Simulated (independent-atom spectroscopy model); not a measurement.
Electron backscattering and penetration of SrCd₂P₂

Material: SrCd₂P₂, density 5.166 g/cm³ (from a DFT-relaxed cell). Simulated by single-scattering Monte Carlo in a thick homogeneous target (6000 tracks per energy, so values carry statistical noise): Dirac partial-wave elastic cross sections of free atoms and continuous slowing down by the Joy-Luo formula, without straggling or secondary electrons. Tracks are followed down to 3 % of the beam energy or 100 eV, whichever is larger.

Beam tilt 30° from the normal.

| beam (keV) | backscatter coefficient | mean exit energy / beam energy | depth holding 99 % of tracks (nm) | median deposition depth (nm) | radius holding 90 % of exits (nm) |
| --- | --- | --- | --- | --- | --- |
| 5 | 0.38 | 0.72 | 190 | 56 | 100 |
| 7 | 0.40 | 0.72 | 330 | 96 | 180 |
| 30 | 0.40 | 0.74 | 3400 | 1000 | 2000 |

Run: 1.6 s of CPU time on 1 thread of Intel(R) Xeon(R) Processor @ 2.60GHz (shared host), peak memory 0.87 GiB.
